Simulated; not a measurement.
**InTe: further runs on the relaxed cell**

This session takes InTe and sets out to compute bands, density of states and charges, compare with the cell as listed and measure the bulk modulus from energies at several volumes.

Program: an electronic-structure code. Level of theory: DFT PBE, scalar-relativistic, plane waves, PAW. These are calculated values, not measurements.

1 further run of the same task is left out (set aside as unsound or not needed).

### 1 The structure to begin with

Symmetry: Fm-3m, No. 225, cubic system. The conventional cell has a = 6.287 Å, b = 6.287 Å, c = 6.287 Å, α = 90.00°, β = 90.00°, γ = 90.00°. In (site symmetry m-3m) is surrounded by 6 Te at 3.14 Å. Around Te (site symmetry m-3m) lie 6 In at 3.14 Å.

Structure file:

```xyz
2
Lattice="0.0000 3.1434 3.1434 3.1434 0.0000 3.1434 3.1434 3.1434 0.0000" Properties=species:S:1:pos:R:3 pbc="T T T"
In    0.0000    0.0000    0.0000
Te    3.1434    3.1434    3.1434
```

This cell was relaxed beforehand with the same method: volume 31.06 Å³/atom, gap on the mesh none (metal).

### 2 Static run: bands, density of states and charges

Input file input.yaml:

```yaml
crystal:
  lattice:
    - [0.0, 3.1433782206, 3.1433782206]
    - [3.1433782206, 0.0, 3.1433782206]
    - [3.1433782206, 3.1433782206, 0.0]
  atoms:
    - { symbol: In, position: [0.0, 0.0, 0.0] }
    - { symbol: Te, position: [0.5, 0.5, 0.5] }
basis:
  ecutwfc: 420
kpoints:
  mp_grid: { grid: [12, 12, 12] }
  band_path:
    path:
      - [[0.0, 0.0, 0.0], [0.5, 0.0, 0.5], [0.625, 0.25, 0.625]]
      - [[0.375, 0.375, 0.75], [0.0, 0.0, 0.0], [0.5, 0.5, 0.5], [0.5, 0.25, 0.75], [0.5, 0.0, 0.5]]
    npoints: 14
hamiltonian:
  xc: pbe
scf:
  occupations: { method: gaussian, width: 0.1 }
  n_extra_bands: 6
output:
  forces: true
  stress: true
  eigenvalues: true
  populations: true
  dos: { projected: true, de: 0.02, nscf_kmesh: { grid: [18, 18, 18] } }
  bader: true
  write_density: true
  write_potential: true
  elf: true
  volumetric_format: npy
```

Started as:

```sh
$ dft run input.yaml --threads 1 --pin off --max-ram 2560MiB --backend cpu --events-out ev --progress --plain --runs-dir out
```

Output (excerpt; [...] marks lines left out):

```text
Warning: RAYON_NUM_THREADS=1 ignored (pool sized by the plan → 1); use --threads N
scf.n_extra_bands = 6 over 15 filled bands (N_el = 29.0): the run solves 21 bands
[...]
Pseudopotentials: kind: paw
Pseudopotential: In, paw, valence charge 13, recommended cutoff 420 eV (normal), In.paw
Pseudopotential: Te, paw, valence charge 16, recommended cutoff 420 eV (normal), Te.paw
Functional definition: PBE
[...]
Crystal: 2 atoms, lattice volume = 62.118 Å³
Basis set: ecut = 420 eV, 1243 PW (Γ), exchange–correlation on 60×60×60 points (8 copies of the dense FFT grid, shifted against one another)
Bands: 21, of which v1, the nominal top of the filled ones, is band 15 counted from 1 (14 counted from 0)
Symmetry: 48 space group operations
Space group: Fm-3m (ITA 225), of the structure as read, at distance tolerance 4.0e-5 Å
k-points: 72 of 1728
[...]
SCF iter   1: F=—  HF=-12578.398453 eV  |F-HF|=—  |Δ(HF+E_count)|=         —  Δρ=1.29e-3  dr2=1.98e-3  ethr=1.77e-3  ⟨swp⟩=6.5  Hψ=8031  notcnv=0
[...]
SCF iter   8: F=-12578.396632 eV  HF=-12578.396632 eV  |F-HF|=1.48e-9  |Δ(HF+E_count)|=   7.32e-8  Δρ=2.00e-6  dr2=2.93e-9  ethr=3.45e-10  ⟨swp⟩=9.1  Hψ=8804  notcnv=0
[...]
NSCF: frozen V_eff on 86 k-points
NSCF: frozen V_eff on 195 k-points
SCF converged after 8 iterations
Free energy (F): -12578.396632 eV
[...]
E sigma→0 (E₀):  -12578.394129 eV
Entropy (-TS):   -0.005005 eV (-2.503 meV/atom)
Fermi energy:    8.915821 eV
[...]
--- Forces (eV/Å), atoms counted from 1 ---
  atom   1  In    -0.00000000     0.00000000     0.00000000
  atom   2  Te     0.00000000     0.00000000     0.00000000
[...]
--- Stress (GPa, compression-positive) ---
       -0.002825       0.000000       0.000000
       -0.000000      -0.002825       0.000000
        0.000000       0.000000      -0.002825
  P = ⅓ Tr σ = -0.0028 GPa (-0.028 kbar)
--- Band table (eV; the first three rows and the last of 72) ---
  k-point 0: bands = ["-27.9256", "-27.9256", "-27.9239", "-27.9239", "-27.9239", "-5.6332", "-5.6332", "-5.6158", "-5.6158", "-5.6158", "-3.2347", "6.5330", "7.4648", "7.4648", "7.4648", "14.1669", "14.1669", "14.1669", "14.6109", "14.6109", "14.6109"]
[...]
--- Löwdin populations: 2 sites ---
  site symbol       q [e]
     0     In     13.0646
     1     Te     15.8945
  spilling = 0.001411 (of n_electrons = 29.000000)
--- Bader charges: 2 sites ---
  site symbol  charge [e]  shift [e]
     0     In      0.5932     0.0000
     1     Te     -0.5932     0.0000
  estimated error of the sums over rays = 2.3e-4 e
```

Run time: 28 s. Hardware: 1 thread of an Arm CPU, shared host; peak memory 0.41 GiB.

By site:

```csv
atom,Löwdin electrons,Bader charge (e),Bader volume (Å³)
In1,13.06,+0.59,24.6
Te2,15.89,-0.59,37.6
```

bands.tsv at the labelled points (eV, zero at the Fermi level; the bands nearest the Fermi level):

```
point  band 12  band 13  band 14  band 15  band 16  band 17  band 18  band 19
    Γ    -2.38    -1.45    -1.45    -1.45     5.25     5.25     5.25     5.70
    X    -4.78    -3.86    -2.95    -2.95     3.04     6.66     6.66     7.71
    U    -5.38    -4.38    -2.46    -1.29     4.09     4.68     5.73     6.61
    K    -5.38    -4.38    -2.46    -1.29     4.09     4.68     5.73     6.61
    Γ    -2.38    -1.45    -1.45    -1.45     5.25     5.25     5.25     5.70
    L    -6.54    -1.23    -1.23     1.26     1.95     2.12     2.12     8.57
    W    -5.17    -4.02    -4.02     0.30     2.64     5.38     5.38     7.88
    X    -4.78    -3.86    -2.95    -2.95     3.04     6.66     6.66     7.71
```

Counts of states by energy window (eV from the Fermi level), total and by projection:

```
from  to  total  In 5s  In 5p  Te 5p
  -6  -5   1.29   0.62   0.07   0.53
  -5  -4   0.54   0.14   0.11   0.25
  -4  -3   1.08   0.08   0.32   0.65
  -3  -2   1.66   0.07   0.38   1.18
  -2  -1   1.43   0.10   0.19   1.11
  -1   0   0.64   0.21   0.14   0.26
   0   1   0.92   0.31   0.17   0.39
   1   2   0.25   0.03   0.14   0.04
   2   3   1.38   0.03   1.03   0.13
   3   4   1.55   0.05   0.80   0.24
   4   5   1.75   0.03   0.85   0.34
```

The solved bands begin to run out at 5.7 eV, so nothing above is shown.

A further 22 or so states lie below the table's range.

Axes a, b and c in the maps are those of this run's conventional cell (a, b, c = 6.287, 6.287, 6.287 Å).

Density in a lattice plane of the grid's cell (edges 6.29 and 6.29 Å, at 0.000 of the third edge), which holds In and Te.

Ten even steps from '0' (0.05 e/Å³) to '9' (16.36 e/Å³):
```
531000000025752000000013
110000000001210000000001
000000000000000000000000
000000000000000000000000
000000000000000000000000
000000000000000000000000
000000000000000000000000
210000000001110000000001
752000000013531000000025
983000000025752000000038
752000000013531000000025
210000000001110000000001
000000000000000000000000
000000000000000000000000
000000000000000000000000
000000000000000000000000
000000000000000000000000
110000000001210000000001
531000000025752000000013
752000000038983000000025
```
Columns run along the first of these edges and rows up along the second, over one cell in 24 and 20 even steps from the bottom left corner. Atoms in the plane (fractional): In at (0.00, 0.00), In at (0.50, 0.50), Te at (0.00, 0.50), Te at (0.50, 0.00).

ELF in the same plane.

Values, 12 rows by 12 columns:
```
0.10 0.24 0.23 0.40 0.61 0.39 0.16 0.39 0.61 0.40 0.23 0.24
0.25 0.23 0.20 0.19 0.54 0.61 0.58 0.61 0.54 0.19 0.20 0.23
0.47 0.40 0.19 0.06 0.19 0.40 0.47 0.40 0.19 0.07 0.19 0.40
0.58 0.61 0.54 0.19 0.20 0.23 0.25 0.23 0.20 0.19 0.54 0.61
0.16 0.39 0.61 0.40 0.23 0.24 0.10 0.24 0.23 0.40 0.61 0.39
0.24 0.16 0.58 0.47 0.25 0.10 0.00 0.10 0.25 0.47 0.58 0.16
0.16 0.39 0.61 0.40 0.23 0.24 0.10 0.24 0.23 0.40 0.61 0.39
0.58 0.61 0.54 0.19 0.20 0.23 0.25 0.23 0.20 0.19 0.54 0.61
0.47 0.40 0.19 0.07 0.19 0.40 0.47 0.40 0.19 0.06 0.19 0.40
0.25 0.23 0.20 0.19 0.54 0.61 0.58 0.61 0.54 0.19 0.20 0.23
0.10 0.24 0.23 0.40 0.61 0.39 0.16 0.39 0.61 0.40 0.23 0.24
0.00 0.10 0.25 0.47 0.58 0.16 0.24 0.16 0.58 0.47 0.25 0.10
```
Columns run along the first of these edges and rows up along the second, over one cell in 12 and 12 even steps from the bottom left corner. Atoms in the plane (fractional): In at (0.00, 0.00), In at (0.50, 0.50), Te at (0.00, 0.50), Te at (0.50, 0.00).

Both are smooth fields of the valence electrons: close to the nuclei they are not physical.

Maxima of ELF outside the ion cores: 0.65 on the Te–In line, 1.3 Å from Te.

### 3 Back to the database's cell

Input file input.yaml:

```yaml
crystal:
  lattice:
    - [0.0, 3.08, 3.08]
    - [3.08, 0.0, 3.08]
    - [3.08, 3.08, 0.0]
  atoms:
    - { symbol: In, position: [0.0, 0.0, 0.0] }
    - { symbol: Te, position: [0.5, 0.5, 0.5] }
basis:
  ecutwfc: 420
kpoints:
  mp_grid: { grid: [12, 12, 12] }
hamiltonian:
  xc: pbe
scf:
  occupations: { method: gaussian, width: 0.1 }
output:
  forces: true
  stress: true
  eigenvalues: true
  populations: true
  write_density: true
  write_potential: true
  elf: true
  volumetric_format: npy
```

Started as:

```sh
$ dft run input.yaml --threads 1 --pin off --max-ram 2560MiB --backend cpu --events-out ev --progress --plain --runs-dir out
```

Output (excerpt; [...] marks lines left out):

```text
Warning: RAYON_NUM_THREADS=1 ignored (pool sized by the plan → 1); use --threads N
[...]
Pseudopotentials: kind: paw
Pseudopotential: In, paw, valence charge 13, recommended cutoff 420 eV (normal), In.paw
Pseudopotential: Te, paw, valence charge 16, recommended cutoff 420 eV (normal), Te.paw
Functional definition: PBE
[...]
Crystal: 2 atoms, lattice volume = 58.436 Å³
Basis set: ecut = 420 eV, 1139 PW (Γ), exchange–correlation on 60×60×60 points (8 copies of the dense FFT grid, shifted against one another)
Bands: 19, of which v1, the nominal top of the filled ones, is band 15 counted from 1 (14 counted from 0)
Symmetry: 48 space group operations
Space group: Fm-3m (ITA 225), of the structure as read, at distance tolerance 3.9e-5 Å
k-points: 72 of 1728
[...]
SCF iter   1: F=—  HF=-12578.367844 eV  |F-HF|=—  |Δ(HF+E_count)|=         —  Δρ=1.15e-3  dr2=1.09e-3  ethr=1.77e-3  ⟨swp⟩=5.9  Hψ=6952  notcnv=0
[...]
SCF converged after 7 iterations
Free energy (F): -12578.366291 eV
[...]
E sigma→0 (E₀):  -12578.364236 eV
Entropy (-TS):   -0.004111 eV (-2.055 meV/atom)
Fermi energy:    9.875505 eV
[...]
--- Forces (eV/Å), atoms counted from 1 ---
  atom   1  In    -0.00000000    -0.00000000    -0.00000000
  atom   2  Te     0.00000000    -0.00000000    -0.00000000
[...]
--- Stress (GPa, compression-positive) ---
        2.813549      -0.000000       0.000000
        0.000000       2.813549      -0.000000
        0.000000       0.000000       2.813549
  P = ⅓ Tr σ = 2.8135 GPa (28.135 kbar)
--- Band table (eV; the first three rows and the last of 72) ---
  k-point 0: bands = ["-27.1456", "-27.1456", "-27.1426", "-27.1426", "-27.1426", "-4.7985", "-4.7985", "-4.7765", "-4.7765", "-4.7765", "-2.7258", "7.6985", "8.2668", "8.2668", "8.2668", "15.2348", "15.2348", "15.2348", "15.4759"]
[...]
--- Löwdin populations: 2 sites ---
  site symbol       q [e]
     0     In     13.0911
     1     Te     15.8638
  spilling = 0.001558 (of n_electrons = 29.000000)
```

Wall time 6.2 s (1 thread of an Arm CPU, shared host); peak memory 0.37 GiB.

Site by site:

```csv
atom,Löwdin electrons
In1,13.09
Te2,15.86
```

The maps below are laid out on this run's own conventional cell (a, b, c = 6.160, 6.160, 6.160 Å).

Density in a lattice plane of the grid's cell (edges 6.16 and 6.16 Å, at 0.000 of the third edge), which holds In and Te.

Ten even steps from ' ' (0.06 e/Å³) to '@' (17.55 e/Å³):
```
==--..              ::++**++::              ..--
....                  ..::..                  ..
                                                
                                                
                                                
                                                
                                                
::..                  ......                  ..
**++::              ..--==--..              ::++
@@##--              ::++##++::              --##
**++::              ..--==--..              ::++
::..                  ......                  ..
                                                
                                                
                                                
                                                
                                                
....                  ..::..                  ..
==--..              ::++**++::              ..--
##++::              --##@@##--              ::++
```
Columns run along the first of these edges and rows up along the second, over one cell in 24 and 20 even steps from the bottom left corner. Atoms in the plane (fractional): In at (0.00, 0.00), In at (0.50, 0.50), Te at (0.00, 0.50), Te at (0.50, 0.00).

ELF in the same plane.

Values, 12 rows by 12 columns:
```
0.09 0.24 0.23 0.42 0.60 0.37 0.14 0.37 0.60 0.42 0.23 0.24
0.25 0.23 0.21 0.21 0.54 0.60 0.57 0.60 0.54 0.21 0.21 0.23
0.49 0.42 0.21 0.08 0.21 0.42 0.49 0.42 0.21 0.08 0.21 0.42
0.57 0.60 0.54 0.21 0.21 0.23 0.25 0.23 0.21 0.21 0.54 0.60
0.14 0.37 0.60 0.42 0.23 0.24 0.09 0.24 0.23 0.42 0.60 0.37
0.40 0.14 0.57 0.49 0.25 0.09 0.00 0.09 0.25 0.49 0.57 0.14
0.14 0.37 0.60 0.42 0.23 0.24 0.09 0.24 0.23 0.42 0.60 0.37
0.57 0.60 0.54 0.21 0.21 0.23 0.25 0.23 0.21 0.21 0.54 0.60
0.49 0.42 0.21 0.08 0.21 0.42 0.49 0.42 0.21 0.08 0.21 0.42
0.25 0.23 0.21 0.21 0.54 0.60 0.57 0.60 0.54 0.21 0.21 0.23
0.09 0.24 0.23 0.42 0.60 0.37 0.14 0.37 0.60 0.42 0.23 0.24
0.00 0.09 0.25 0.49 0.57 0.14 0.40 0.14 0.57 0.49 0.25 0.09
```
Columns run along the first of these edges and rows up along the second, over one cell in 12 and 12 even steps from the bottom left corner. Atoms in the plane (fractional): In at (0.00, 0.00), In at (0.50, 0.50), Te at (0.00, 0.50), Te at (0.50, 0.00).

Both are smooth fields of the valence electrons: close to the nuclei they are not physical.

Maxima of ELF outside the ion cores: 0.64 beside Te, off the lines to its neighbours, 1.3 Å from Te; 0.64 on the Te–In line, 1.3 Å from Te.

### 4 The cell scaled to 0.97 of its volume

Input file input.yaml:

```yaml
crystal:
  lattice:
    - [0.0, 3.1116247544, 3.1116247544]
    - [3.1116247544, 0.0, 3.1116247544]
    - [3.1116247544, 3.1116247544, 0.0]
  atoms:
    - { symbol: In, position: [0.0, 0.0, 0.0] }
    - { symbol: Te, position: [0.5, 0.5, 0.5] }
basis:
  ecutwfc: 420
kpoints:
  mp_grid: { grid: [12, 12, 12] }
hamiltonian:
  xc: pbe
scf:
  occupations: { method: gaussian, width: 0.1 }
output:
  forces: true
  stress: true
  eigenvalues: true
```

Started as:

```sh
$ dft run input.yaml --threads 1 --pin off --max-ram 2560MiB --backend cpu --events-out ev --progress --plain --runs-dir out
```

Output (excerpt; [...] marks lines left out):

```text
Warning: RAYON_NUM_THREADS=1 ignored (pool sized by the plan → 1); use --threads N
[...]
Pseudopotentials: kind: paw
Pseudopotential: In, paw, valence charge 13, recommended cutoff 420 eV (normal), In.paw
Pseudopotential: Te, paw, valence charge 16, recommended cutoff 420 eV (normal), Te.paw
Functional definition: PBE
[...]
Crystal: 2 atoms, lattice volume = 60.255 Å³
Basis set: ecut = 420 eV, 1243 PW (Γ), exchange–correlation on 60×60×60 points (8 copies of the dense FFT grid, shifted against one another)
Bands: 19, of which v1, the nominal top of the filled ones, is band 15 counted from 1 (14 counted from 0)
Symmetry: 48 space group operations
Space group: Fm-3m (ITA 225), of the structure as read, at distance tolerance 3.9e-5 Å
k-points: 72 of 1728
[...]
SCF iter   1: F=—  HF=-12578.391046 eV  |F-HF|=—  |Δ(HF+E_count)|=         —  Δρ=1.19e-3  dr2=1.43e-3  ethr=1.77e-3  ⟨swp⟩=6.0  Hψ=7011  notcnv=0
[...]
SCF iter   8: F=-12578.389354 eV  HF=-12578.389354 eV  |F-HF|=2.76e-9  |Δ(HF+E_count)|=   7.53e-8  Δρ=2.69e-6  dr2=3.98e-9  ethr=3.45e-10  ⟨swp⟩=5.7  Hψ=5724  notcnv=0
[...]
SCF converged after 8 iterations
Free energy (F): -12578.389354 eV
[...]
E sigma→0 (E₀):  -12578.387098 eV
Entropy (-TS):   -0.004511 eV (-2.255 meV/atom)
Fermi energy:    9.386717 eV
[...]
--- Forces (eV/Å), atoms counted from 1 ---
  atom   1  In    -0.00000000    -0.00000000     0.00000000
  atom   2  Te     0.00000000    -0.00000000     0.00000000
[...]
--- Stress (GPa, compression-positive) ---
        1.294345      -0.000000      -0.000000
        0.000000       1.294345       0.000000
        0.000000       0.000000       1.294345
  P = ⅓ Tr σ = 1.2943 GPa (12.943 kbar)
--- Band table (eV; the first three rows and the last of 72) ---
  k-point 0: bands = ["-27.5432", "-27.5432", "-27.5409", "-27.5409", "-27.5409", "-5.2217", "-5.2217", "-5.2021", "-5.2021", "-5.2021", "-2.9837", "7.1028", "7.8579", "7.8579", "7.8579", "14.6925", "14.6925", "14.6925", "15.0353"]
[...]
```

Run time: 5.5 s. Hardware: 1 thread of an Arm CPU, shared host; peak memory 0.36 GiB.

### 5 Volume × 1.03

Changes to input.yaml since step 4:

```diff
@@ -2,5 +2,5 @@
   lattice:
-    - [0.0, 3.1116247544, 3.1116247544]
-    - [3.1116247544, 0.0, 3.1116247544]
-    - [3.1116247544, 3.1116247544, 0.0]
+    - [0.0, 3.1745028014, 3.1745028014]
+    - [3.1745028014, 0.0, 3.1745028014]
+    - [3.1745028014, 3.1745028014, 0.0]
   atoms:
```

Started as:

```sh
$ dft run input.yaml --threads 1 --pin off --max-ram 2560MiB --backend cpu --events-out ev --progress --plain --runs-dir out
```

Output (excerpt; [...] marks lines left out):

```text
[...]
SCF converged after 6 iterations
Free energy (F): -12578.390145 eV
[...]
E sigma→0 (E₀):  -12578.387374 eV
Entropy (-TS):   -0.005543 eV (-2.771 meV/atom)
Fermi energy:    8.471522 eV
[...]
--- Forces (eV/Å), atoms counted from 1 ---
  atom   1  In    -0.00000000     0.00000000    -0.00000000
  atom   2  Te     0.00000000    -0.00000000    -0.00000000
[...]
--- Stress (GPa, compression-positive) ---
       -1.079248       0.000000       0.000000
        0.000000      -1.079248      -0.000000
       -0.000000       0.000000      -1.079248
  P = ⅓ Tr σ = -1.0792 GPa (-10.792 kbar)
--- Band table (eV; the first three rows and the last of 72) ---
  k-point 0: bands = ["-28.2848", "-28.2848", "-28.2835", "-28.2835", "-28.2835", "-6.0240", "-6.0240", "-6.0087", "-6.0087", "-6.0087", "-3.4733", "6.0007", "7.0955", "7.0955", "7.0955", "13.6693", "13.6693", "13.6693", "14.2116"]
[...]
```

It took 5.3 s on 1 thread of an Arm CPU, shared host; peak memory 0.37 GiB.

### 6 Point at V/V0 = 0.94

Changes to input.yaml since step 5:

```diff
@@ -2,5 +2,5 @@
   lattice:
-    - [0.0, 3.1745028014, 3.1745028014]
-    - [3.1745028014, 0.0, 3.1745028014]
-    - [3.1745028014, 3.1745028014, 0.0]
+    - [0.0, 3.0792096393, 3.0792096393]
+    - [3.0792096393, 0.0, 3.0792096393]
+    - [3.0792096393, 3.0792096393, 0.0]
   atoms:
```

Started as:

```sh
$ dft run input.yaml --threads 1 --pin off --max-ram 2560MiB --backend cpu --events-out ev --progress --plain --runs-dir out
```

Output (excerpt; [...] marks lines left out):

```text
[...]
SCF converged after 7 iterations
Free energy (F): -12578.365490 eV
[...]
E sigma→0 (E₀):  -12578.363439 eV
Entropy (-TS):   -0.004101 eV (-2.051 meV/atom)
Fermi energy:    9.887995 eV
[...]
--- Forces (eV/Å), atoms counted from 1 ---
  atom   1  In    -0.00000000     0.00000000     0.00000000
  atom   2  Te     0.00000000    -0.00000000    -0.00000000
[...]
--- Stress (GPa, compression-positive) ---
        2.854662      -0.000000      -0.000000
       -0.000000       2.854662      -0.000000
       -0.000000       0.000000       2.854662
  P = ⅓ Tr σ = 2.8547 GPa (28.547 kbar)
--- Band table (eV; the first three rows and the last of 72) ---
  k-point 0: bands = ["-27.1354", "-27.1354", "-27.1324", "-27.1324", "-27.1324", "-4.7877", "-4.7877", "-4.7657", "-4.7657", "-4.7657", "-2.7193", "7.7138", "8.2772", "8.2772", "8.2772", "15.2486", "15.2486", "15.2486", "15.4872"]
[...]
```

Wall time 4.6 s (1 thread of an Arm CPU, shared host); peak memory 0.36 GiB.

### 7 Volume × 1.06

Changes to input.yaml since step 6:

```diff
@@ -2,5 +2,5 @@
   lattice:
-    - [0.0, 3.0792096393, 3.0792096393]
-    - [3.0792096393, 0.0, 3.0792096393]
-    - [3.0792096393, 3.0792096393, 0.0]
+    - [0.0, 3.2050287394, 3.2050287394]
+    - [3.2050287394, 0.0, 3.2050287394]
+    - [3.2050287394, 3.2050287394, 0.0]
   atoms:
```

Started as:

```sh
$ dft run input.yaml --threads 1 --pin off --max-ram 2560MiB --backend cpu --events-out ev --progress --plain --runs-dir out
```

Output (excerpt; [...] marks lines left out):

```text
[...]
SCF converged after 6 iterations
Free energy (F): -12578.372233 eV
[...]
E sigma→0 (E₀):  -12578.369269 eV
Entropy (-TS):   -0.005928 eV (-2.964 meV/atom)
Fermi energy:    8.051772 eV
[...]
--- Forces (eV/Å), atoms counted from 1 ---
  atom   1  In    -0.00000000     0.00000000     0.00000000
  atom   2  Te     0.00000000    -0.00000000    -0.00000000
[...]
--- Stress (GPa, compression-positive) ---
       -1.974530       0.000000      -0.000000
        0.000000      -1.974530      -0.000000
        0.000000       0.000000      -1.974530
  P = ⅓ Tr σ = -1.9745 GPa (-19.745 kbar)
--- Band table (eV; the first three rows and the last of 72) ---
  k-point 0: bands = ["-28.6235", "-28.6235", "-28.6227", "-28.6227", "-28.6227", "-6.3956", "-6.3956", "-6.3822", "-6.3822", "-6.3822", "-3.7008", "5.5025", "6.7478", "6.7478", "6.7478", "13.1975", "13.1975", "13.1975", "13.8350"]
[...]
```

Wall time 5.5 s (1 thread of an Arm CPU, shared host); peak memory 0.38 GiB.

[end of part 1 of 2]
